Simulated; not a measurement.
# SnSb: a shear that moves c along a

How does SnSb answer a shear that moves c along a between +0 and +9 %? At each strain the cell is held and the atoms relax, within the symmetry that is left.

Program: an electronic-structure code. Level of theory: DFT PBEsol, scalar-relativistic, plane waves, PAW. These are calculated values, not measurements.

2 further runs of the same task are left out: 2 set aside as unsound or not needed.

## Step 1: The starting structure

Symmetry: Fm-3m, No. 225, cubic system. The conventional cell has a = 6.086 Å, b = 6.086 Å, c = 6.086 Å, α = 90.00°, β = 90.00°, γ = 90.00°. Sn (site symmetry m-3m) has 6 Sb at 3.04 Å as nearest neighbours. Around Sb (site symmetry m-3m) lie 6 Sn at 3.04 Å.

As a file:

```cif
data_structure
_symmetry_space_group_name_H-M 'P 1'
_symmetry_Int_Tables_number 1
_cell_length_a 4.3023
_cell_length_b 4.3023
_cell_length_c 10.5473
_cell_angle_alpha 90.000
_cell_angle_beta 90.000
_cell_angle_gamma 120.000
_cell_volume 169.07
loop_
_atom_site_label
_atom_site_type_symbol
_atom_site_fract_x
_atom_site_fract_y
_atom_site_fract_z
_atom_site_occupancy
Sn1 Sn 0.00000 0.00000 0.00000 1
Sn2 Sn 0.66667 0.33333 0.33333 1
Sn3 Sn 0.33333 0.66667 0.66667 1
Sb1 Sb 0.66667 0.33333 0.83333 1
Sb2 Sb 0.33333 0.66667 0.16667 1
Sb3 Sb 0.00000 0.00000 0.50000 1
```

The unstrained cell was computed beforehand with the same settings: E(σ→0) = -37073.7013 eV for 6 atoms, gap none (metal).

## Step 2: At +1.5 %

File input.yaml:

```yaml
crystal:
  lattice:
    - [4.3022926749, 0.0, 0.0]
    - [-2.1511463374, 3.725894751, 0.0]
    - [0.1582095592, 0.0, 10.5473039449]
  atoms:
    - { symbol: Sn, position: [0.0, 0.0, 0.0] }
    - { symbol: Sn, position: [0.6666666667, 0.3333333333, 0.3333333333] }
    - { symbol: Sn, position: [0.3333333333, 0.6666666667, 0.6666666667] }
    - { symbol: Sb, position: [0.6666666667, 0.3333333333, 0.8333333333] }
    - { symbol: Sb, position: [0.3333333333, 0.6666666667, 0.1666666667] }
    - { symbol: Sb, position: [0.0, 0.0, 0.5] }
basis:
  ecutwfc: 420
kpoints:
  mp_grid: { grid: [9, 9, 4] }
hamiltonian:
  xc: pbesol
scf:
  occupations: { method: gaussian, width: 0.1 }
output:
  forces: true
  stress: true
  eigenvalues: true
```

Command:

```
> dft run input.yaml --threads 1 --pin off --max-ram 1331MiB --backend cpu --events-out ev --progress --plain --runs-dir out
```

Standard output, shortened:

```text
Warning: RAYON_NUM_THREADS=1 ignored (pool sized by the plan → 1); use --threads N
[...]
Pseudopotentials: kind: paw
Pseudopotential: Sn, paw, valence charge 14, recommended cutoff 420 eV (normal), Sn.paw
Pseudopotential: Sb, paw, valence charge 15, recommended cutoff 420 eV (normal), Sb.paw
Functional definition: PBEsol
[...]
Crystal: 6 atoms, lattice volume = 169.072 Å³
Basis set: ecut = 420 eV, 3275 PW (Γ), exchange–correlation on 60×60×144 points (8 copies of the dense FFT grid, shifted against one another)
Bands: 53, of which v1, the nominal top of the filled ones, is band 44 counted from 1 (43 counted from 0)
Symmetry: 6 space group operations
Space group: P-1 (ITA 2), of the structure as read, at distance tolerance 5.5e-5 Å
k-points: 163 of 324
[...]
SCF iter   1: F=—  HF=-37073.715769 eV  |F-HF|=—  |Δ(HF+E_count)|=         —  Δρ=2.37e-3  dr2=9.00e-3  ethr=1.77e-3  ⟨swp⟩=7.3  Hψ=34594  notcnv=0  defer=54
[...]
SCF iter   8: F=-37073.704584 eV  HF=-37073.704584 eV  |F-HF|=2.15e-8  |Δ(HF+E_count)|=   9.40e-8  Δρ=4.18e-6  dr2=1.79e-8  ethr=1.15e-10  ⟨swp⟩=10.1  Hψ=36055  notcnv=0
[...]
SCF converged after 8 iterations
Free energy (F): -37073.704584 eV
[...]
E sigma→0 (E₀):  -37073.696404 eV
Entropy (-TS):   -0.016361 eV (-2.727 meV/atom)
Fermi energy:    10.194461 eV
[...]
--- Forces (eV/Å), atoms counted from 1 ---
  atom   1  Sn     0.00000000     0.00000000     0.00000000
  atom   2  Sn     0.00000000     0.00000000    -0.00000000
  atom   3  Sn     0.00000000     0.00000000     0.00000000
  atom   4  Sb     0.00000000     0.00000000     0.00000000
  atom   5  Sb     0.00000000     0.00000000     0.00000000
  atom   6  Sb     0.00000000     0.00000000     0.00000000
[...]
--- Stress (GPa, compression-positive) ---
       -0.087857       0.460055      -0.616221
        0.460055      -0.109746      -0.012862
       -0.616221      -0.012862       0.244936
  P = ⅓ Tr σ = 0.0158 GPa (0.158 kbar)
--- Band table (eV; the first three rows and the last of 163) ---
[...]
```

Run time: 54 s. Hardware: 1 thread of an x86-64 CPU, shared host; peak memory 1.2 GiB.

The cell is held at each strain. Atoms start from the nearest strain of the same sign that is done. Symmetry fixes all atoms here, so a single point is enough.

## Step 3: Strain +3.0 %

input.yaml, as its differences from that of step 2:

```diff
@@ -4,3 +4,3 @@
     - [-2.1511463374, 3.725894751, 0.0]
-    - [0.1582095592, 0.0, 10.5473039449]
+    - [0.3164191183, 0.0, 10.5473039449]
   atoms:
```

Command:

```
> dft run input.yaml --threads 1 --pin off --max-ram 1331MiB --backend cpu --events-out ev --progress --plain --runs-dir out
```

Standard output, shortened:

```text
Warning: RAYON_NUM_THREADS=1 ignored (pool sized by the plan → 1); use --threads N
[...]
[... 4 set-up lines as earlier in the session ...]
[...]
Crystal: 6 atoms, lattice volume = 169.072 Å³
Basis set: ecut = 420 eV, 3289 PW (Γ), exchange–correlation on 60×60×144 points (8 copies of the dense FFT grid, shifted against one another)
Bands: 53, of which v1, the nominal top of the filled ones, is band 44 counted from 1 (43 counted from 0)
[... 2 set-up lines as earlier in the session ...]
k-points: 163 of 324
[...]
SCF iter   1: F=—  HF=-37073.701383 eV  |F-HF|=—  |Δ(HF+E_count)|=         —  Δρ=2.35e-3  dr2=8.84e-3  ethr=1.77e-3  ⟨swp⟩=7.4  Hψ=34643  notcnv=0  defer=44
[...]
SCF iter   8: F=-37073.690121 eV  HF=-37073.690121 eV  |F-HF|=3.09e-8  |Δ(HF+E_count)|=   4.82e-8  Δρ=5.03e-6  dr2=2.59e-8  ethr=1.15e-10  ⟨swp⟩=4.2  Hψ=25783  notcnv=0
[...]
SCF converged after 8 iterations
Free energy (F): -37073.690121 eV
[...]
E sigma→0 (E₀):  -37073.681453 eV
Entropy (-TS):   -0.017336 eV (-2.889 meV/atom)
Fermi energy:    10.197832 eV
[...]
--- Forces (eV/Å), atoms counted from 1 ---
  atom   1  Sn     0.00000000     0.00000000     0.00000000
  atom   2  Sn     0.00000000     0.00000000     0.00000000
  atom   3  Sn     0.00000000     0.00000000     0.00000000
  atom   4  Sb    -0.00000000     0.00000000     0.00000000
  atom   5  Sb     0.00000000     0.00000000     0.00000000
  atom   6  Sb     0.00000000     0.00000000     0.00000000
[...]
--- Stress (GPa, compression-positive) ---
       -0.008860       0.864717      -1.195921
        0.864717      -0.043502      -0.069822
       -1.195921      -0.069822       0.257401
  P = ⅓ Tr σ = 0.0683 GPa (0.683 kbar)
--- Band table (eV; the first three rows and the last of 163) ---
[...]
```

Wall time 56 s (1 thread of an x86-64 CPU, shared host); peak memory 1.2 GiB.

## Step 4: At +4.5 %

input.yaml, as its differences from that of step 3:

```diff
@@ -4,3 +4,3 @@
     - [-2.1511463374, 3.725894751, 0.0]
-    - [0.3164191183, 0.0, 10.5473039449]
+    - [0.4746286775, 0.0, 10.5473039449]
   atoms:
```

Command:

```
> dft run input.yaml --threads 1 --pin off --max-ram 1331MiB --backend cpu --events-out ev --progress --plain --runs-dir out
```

Standard output, shortened:

```text
Warning: RAYON_NUM_THREADS=1 ignored (pool sized by the plan → 1); use --threads N
[...]
[... 4 set-up lines as earlier in the session ...]
[...]
Crystal: 6 atoms, lattice volume = 169.072 Å³
Basis set: ecut = 420 eV, 3295 PW (Γ), exchange–correlation on 60×60×144 points (8 copies of the dense FFT grid, shifted against one another)
Bands: 53, of which v1, the nominal top of the filled ones, is band 44 counted from 1 (43 counted from 0)
[... 2 set-up lines as earlier in the session ...]
k-points: 163 of 324
[...]
SCF iter   1: F=—  HF=-37073.677938 eV  |F-HF|=—  |Δ(HF+E_count)|=         —  Δρ=2.35e-3  dr2=8.68e-3  ethr=1.77e-3  ⟨swp⟩=7.5  Hψ=34741  notcnv=0  defer=47
[...]
SCF iter   8: F=-37073.666867 eV  HF=-37073.666867 eV  |F-HF|=2.45e-8  |Δ(HF+E_count)|=   5.79e-8  Δρ=4.40e-6  dr2=2.00e-8  ethr=1.15e-10  ⟨swp⟩=9.8  Hψ=34631  notcnv=0
[...]
SCF converged after 8 iterations
Free energy (F): -37073.666867 eV
[...]
E sigma→0 (E₀):  -37073.658073 eV
Entropy (-TS):   -0.017589 eV (-2.932 meV/atom)
Fermi energy:    10.205445 eV
[...]
--- Forces (eV/Å), atoms counted from 1 ---
  atom   1  Sn     0.00000000     0.00000000     0.00000000
  atom   2  Sn    -0.00000000    -0.00000000    -0.00000000
  atom   3  Sn     0.00000000     0.00000000     0.00000000
  atom   4  Sb     0.00000000     0.00000000    -0.00000000
  atom   5  Sb     0.00000000     0.00000000     0.00000000
  atom   6  Sb     0.00000000     0.00000000     0.00000000
[...]
--- Stress (GPa, compression-positive) ---
        0.109246       1.193656      -1.750748
        1.193656       0.047969      -0.150006
       -1.750748      -0.150006       0.293767
  P = ⅓ Tr σ = 0.1503 GPa (1.503 kbar)
--- Band table (eV; the first three rows and the last of 163) ---
[...]
```

It took 50 s on 1 thread of an x86-64 CPU, shared host; peak memory 1.2 GiB.

## Step 5: At +6.0 %

input.yaml, as its differences from that of step 4:

```diff
@@ -4,3 +4,3 @@
     - [-2.1511463374, 3.725894751, 0.0]
-    - [0.4746286775, 0.0, 10.5473039449]
+    - [0.6328382367, 0.0, 10.5473039449]
   atoms:
```

Command:

```
> dft run input.yaml --threads 1 --pin off --max-ram 1331MiB --backend cpu --events-out ev --progress --plain --runs-dir out
```

Standard output, shortened:

```text
Warning: RAYON_NUM_THREADS=1 ignored (pool sized by the plan → 1); use --threads N
[...]
[... 4 set-up lines as earlier in the session ...]
[...]
Crystal: 6 atoms, lattice volume = 169.072 Å³
Basis set: ecut = 420 eV, 3289 PW (Γ), exchange–correlation on 60×60×144 points (8 copies of the dense FFT grid, shifted against one another)
Bands: 53, of which v1, the nominal top of the filled ones, is band 44 counted from 1 (43 counted from 0)
[... 2 set-up lines as earlier in the session ...]
k-points: 163 of 324
[...]
SCF iter   1: F=—  HF=-37073.645252 eV  |F-HF|=—  |Δ(HF+E_count)|=         —  Δρ=2.38e-3  dr2=8.77e-3  ethr=1.77e-3  ⟨swp⟩=7.4  Hψ=34791  notcnv=0  defer=41
[...]
SCF iter   8: F=-37073.634368 eV  HF=-37073.634368 eV  |F-HF|=5.20e-8  |Δ(HF+E_count)|=   2.12e-7  Δρ=6.43e-6  dr2=4.26e-8  ethr=1.15e-10  ⟨swp⟩=10.5  Hψ=37089  notcnv=0
[...]
SCF converged after 8 iterations
Free energy (F): -37073.634368 eV
[...]
E sigma→0 (E₀):  -37073.625899 eV
Entropy (-TS):   -0.016938 eV (-2.823 meV/atom)
Fermi energy:    10.208822 eV
[...]
--- Forces (eV/Å), atoms counted from 1 ---
  atom   1  Sn     0.00000000     0.00000000     0.00000000
  atom   2  Sn     0.00000000    -0.00000000     0.00000000
  atom   3  Sn     0.00000000     0.00000000     0.00000000
  atom   4  Sb     0.00000000     0.00000000    -0.00000000
  atom   5  Sb     0.00000000     0.00000000     0.00000000
  atom   6  Sb     0.00000000     0.00000000     0.00000000
[...]
--- Stress (GPa, compression-positive) ---
        0.267655       1.458130      -2.367511
        1.458130       0.099864      -0.284151
       -2.367511      -0.284151       0.397952
  P = ⅓ Tr σ = 0.2552 GPa (2.552 kbar)
--- Band table (eV; the first three rows and the last of 163) ---
[...]
```

Run time: 52 s. Hardware: 1 thread of an x86-64 CPU, shared host; peak memory 1.2 GiB.

## Step 6: The cell strained by +9.0 %

input.yaml, as its differences from that of step 5:

```diff
@@ -4,3 +4,3 @@
     - [-2.1511463374, 3.725894751, 0.0]
-    - [0.6328382367, 0.0, 10.5473039449]
+    - [0.949257355, 0.0, 10.5473039449]
   atoms:
```

Command:

```
> dft run input.yaml --threads 1 --pin off --max-ram 1331MiB --backend cpu --events-out ev --progress --plain --runs-dir out
```

Standard output, shortened:

```text
Warning: RAYON_NUM_THREADS=1 ignored (pool sized by the plan → 1); use --threads N
[...]
[... 4 set-up lines as earlier in the session ...]
[...]
Crystal: 6 atoms, lattice volume = 169.072 Å³
Basis set: ecut = 420 eV, 3305 PW (Γ), exchange–correlation on 60×60×144 points (8 copies of the dense FFT grid, shifted against one another)
Bands: 53, of which v1, the nominal top of the filled ones, is band 44 counted from 1 (43 counted from 0)
[... 2 set-up lines as earlier in the session ...]
k-points: 163 of 324
[...]
SCF iter   1: F=—  HF=-37073.548023 eV  |F-HF|=—  |Δ(HF+E_count)|=         —  Δρ=2.40e-3  dr2=8.61e-3  ethr=1.77e-3  ⟨swp⟩=7.6  Hψ=35216  notcnv=0  defer=34
[...]
SCF iter   8: F=-37073.537420 eV  HF=-37073.537420 eV  |F-HF|=4.11e-8  |Δ(HF+E_count)|=   3.88e-7  Δρ=5.72e-6  dr2=3.36e-8  ethr=1.15e-10  ⟨swp⟩=8.9  Hψ=41640  notcnv=0
[...]
SCF converged after 8 iterations
Free energy (F): -37073.537420 eV
[...]
E sigma→0 (E₀):  -37073.529917 eV
Entropy (-TS):   -0.015006 eV (-2.501 meV/atom)
Fermi energy:    10.211900 eV
[...]
--- Forces (eV/Å), atoms counted from 1 ---
  atom   1  Sn     0.00000000     0.00000000     0.00000000
  atom   2  Sn    -0.00000000     0.00000000     0.00000000
  atom   3  Sn     0.00000000     0.00000000     0.00000000
  atom   4  Sb    -0.00000000     0.00000000    -0.00000000
  atom   5  Sb     0.00000000     0.00000000     0.00000000
  atom   6  Sb     0.00000000     0.00000000     0.00000000
[...]
--- Stress (GPa, compression-positive) ---
        0.591165       1.956808      -3.774673
        1.956808       0.241055      -0.590873
       -3.774673      -0.590873       0.824972
  P = ⅓ Tr σ = 0.5524 GPa (5.524 kbar)
--- Band table (eV; the first three rows and the last of 163) ---
[...]
```

Run time: 53 s. Hardware: 1 thread of an x86-64 CPU, shared host; peak memory 1.2 GiB.

## Step 7: Energy and stress against strain (a metal throughout)

| strain (%) | ΔE (meV/atom) | a (Å) | b (Å) | c (Å) | σxx | σyy | σzz | σyz | σxz | σxy |
| --- | --- | --- | --- | --- | --- | --- | --- | --- | --- | --- |
| +0.0 | 0.0 | 4.302 | 4.302 | 10.547 | -0.11 | -0.11 | 0.22 | 0.00 | 0.00 | 0.00 |
| +1.5 | 0.8 | 4.302 | 4.302 | 10.548 | -0.09 | -0.11 | 0.24 | -0.01 | -0.62 | 0.46 |
| +3.0 | 3.3 | 4.302 | 4.302 | 10.552 | -0.01 | -0.04 | 0.26 | -0.07 | -1.20 | 0.86 |
| +4.5 | 7.2 | 4.302 | 4.302 | 10.558 | 0.11 | 0.05 | 0.29 | -0.15 | -1.75 | 1.19 |
| +6.0 | 12.6 | 4.302 | 4.302 | 10.566 | 0.27 | 0.10 | 0.40 | -0.28 | -2.37 | 1.46 |
| +9.0 | 28.6 | 4.302 | 4.302 | 10.590 | 0.59 | 0.24 | 0.82 | -0.59 | -3.77 | 1.96 |

ΔE is over the unstrained cell. Stress in GPa, positive in compression, on the Cartesian axes of the input. 

## Step 8: What came out

| quantity | value |
| --- | --- |
| largest energy cost | 28.6 meV/atom at +9.0 % |
| (1/V) d²E/dε², parabola through all points | 40 GPa |

A parabola through all points has a curvature of 40 GPa, a rough value of the shear constant of this plane and direction. On this cell's mesh the unstrained reference holds a stress of up to 0.22 GPa. Spin-orbit coupling is left out for Sb.
